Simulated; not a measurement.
**What moves the field gradients of ThSiO4?**

Cell of run 1: a measured structure from the Crystallography Open Database (COD), atoms as given.

Space group P2_1/c (No. 14); a = 6.4972, b = 6.9659, c = 8.0777 Å, β = 125.89°.

| site | Wyckoff | site symmetry | x | y | z |
| --- | --- | --- | --- | --- | --- |
| Th | 4e | 1 | 0.6841 | 0.6548 | 0.7828 |
| Si | 4e | 1 | 0.1907 | 0.6626 | 0.8024 |
| O9 | 4e | 1 | 0.6066 | 0.3375 | 0.6118 |
| O13 | 4e | 1 | 0.8960 | 0.7851 | 0.1198 |
| O17 | 4e | 1 | 0.8460 | 0.3926 | 0.0200 |
| O21 | 4e | 1 | 0.6787 | 0.9962 | 0.7496 |

One atom of each set is listed.

Relaxed positions (PBE, cell held):

Th (0.6836, 0.6543, 0.7825)
Si (0.1895, 0.6629, 0.8019)
O9 (0.6063, 0.3405, 0.6108)
O13 (0.8956, 0.7857, 0.1189)
O17 (0.8456, 0.3931, 0.0191)
O21 (0.6771, 0.9975, 0.7498)

All runs are DFT with the program (plane waves and PAW, scalar-relativistic unless spin–orbit coupling is named, Γ-centred meshes, Fermi–Dirac smearing where given) in this cell.

Run 1: PBE, atoms as given; 420 eV, 4×3×3 k-points, smearing 0.02 eV.
Run 2: PBE, atoms relaxed; 420 eV, 4×3×3 k-points, smearing 0.02 eV.
Run 3: r2SCAN, at the relaxed atoms; 500 eV, 4×3×3 k-points, smearing 0.02 eV.
Run 4: PBE with spin–orbit coupling, at the relaxed atoms; 420 eV, 4×3×3 k-points, smearing 0.02 eV.

| run | Th V_zz (η) | Si V_zz (η) | O9 V_zz (η) | O17 V_zz (η) |
| --- | --- | --- | --- | --- |
| 1 | 33.9 (0.53) | -1.86 (0.69) | 2.90 (0.33) | 3.29 (0.58) |
| 2 | ? | ? | ? | ? |
| 3 | 35.7 (0.45) | -1.94 (0.52) | 3.21 (0.33) | 3.43 (0.53) |
| 4 | 35.4 (0.46) | -1.90 (0.53) | 3.21 (0.32) | 3.44 (0.56) |

V_zz in 10²¹ V/m²; 4 of the 6 sets of like atoms are followed.

Task: Estimate the row of run 2.

Result: Th: 34.8 (0.46); Si: -1.90 (0.53); O9: 3.20 (0.31); O17: 3.43 (0.56). It lies nearest to run 4, from whose tensors on these sites it differs by 0.66 at most (largest principal value of the difference, on Th). Taken one at a time, the positions of the atoms (as given or relaxed) move the tensors on these sites by up to 1.98 (largest principal value of the change, on Th), the functional (r2SCAN with its higher cutoff) by 0.99 (Th), spin–orbit coupling by 0.66 (Th).

In runs 1, 3 the atoms aren't at the calculated equilibrium (largest force 0.68, 0.45 eV/Å).

Timing: 4 timed runs behind this (inputs of 24 atoms) took 61 s to 11 min of wall time each, on one thread of Arm Neoverse V2. Launch command: `dft run input.yaml --threads 1 --pin off --max-ram 3072MiB --backend cpu --events-out ev --progress --plain --runs-dir out`. The hosts were shared, so the times are rough. The program was a development build.
